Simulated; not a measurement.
# SiC: Cu interstitial

All numbers below come from DFT PBE, scalar-relativistic, plane waves, PAW. (420 eV cutoff, 2×2×2 k-mesh, shifted by half a step, Gaussian smearing of 0.01 eV, collinear spin)

Host crystal, relaxed:

```cif
data_structure
_symmetry_space_group_name_H-M 'P 1'
_symmetry_Int_Tables_number 1
_cell_length_a 3.0919
_cell_length_b 3.0919
_cell_length_c 5.0743
_cell_angle_alpha 90.000
_cell_angle_beta 90.000
_cell_angle_gamma 120.000
_cell_volume 42.01
loop_
_atom_site_label
_atom_site_type_symbol
_atom_site_fract_x
_atom_site_fract_y
_atom_site_fract_z
_atom_site_occupancy
Si1 Si 0.33333 0.66667 0.49958 1
Si2 Si 0.66667 0.33333 0.99958 1
C1 C 0.33333 0.66667 0.87542 1
C2 C 0.66667 0.33333 0.37542 1
```

Supercell of 48 atoms, rows in host cell vectors: 2 2 1; -2 0 1; 0 -2 1. Atoms relax at the host's cell, keeping the symmetry that the supercell leaves at the site. The cell is small, so energies carry finite-size errors of tenths of an eV. The host's Kohn–Sham gap is 2.31 eV. Atoms are taken from and returned to the elements' standard states. Charged cells are corrected for image charges with the computed static dielectric tensor (mean 10.6) and aligned with the host's potential at far atoms (alignment terms reach 0.46 eV). No band-filling term is added, and the Fermi level counts from the host's valence band top.

Starting moments were lost in some runs.

Defect: Cu interstitial set at (0.000, 0.000, 0.208) of the host cell. Before relaxation its nearest neighbours are 3 C at 1.98 Å, 3 Si at 2.08 Å, 3 Si at 2.32 Å.

| charge | E_f at the valence band top (eV) | over the neutral state (eV) | moment (μB) | largest move (Å) | atoms near the site |
| --- | --- | --- | --- | --- | --- |
| +1 | 4.08 | -2.32 | 0.00 | 0.23 | 3 C at 1.96 Å, 3 Si at 2.30 Å, 3 Si at 2.31 Å |
| 0 | 6.40 | 0.00 | 0.00 | 0.31 | 3 C at 1.95 Å, 3 Si at 2.27 Å, 3 Si at 2.33 Å |

Among the charges computed the stable one is +1 at the valence band top and stays so across the gap. In charge 0 the extra carrier would gain by moving to a band edge of the host, so it isn't bound in the gap. In charge 0 the cell has partly filled bands: a level of the defect may be part filled, the carrier may sit in the host's bands, or levels may cross between the k points, so transitions that involve it are doubtful. Other sites of the defect weren't tried.

Cost: 6 of the runs behind this took 1.4 s to 2.7 min of wall time each (median 4 s), on 1 to 4 threads of AMD EPYC 9R14 (Zen 4) or Arm Neoverse V1 (where recorded). Among them: PBE single point (48 atoms), 2.6 s on 4 threads; PBE relaxation (2 runs, 49 atoms), 2.4 to 2.7 min each on 4 threads. Launch command of the longest: `dft run input.yaml --threads 4 --pin off --max-ram 6144MiB --backend cpu --events-out ev --progress --plain --runs-dir out`. This isn't a like-for-like benchmark. Some machines were shared, and the program was a development build.
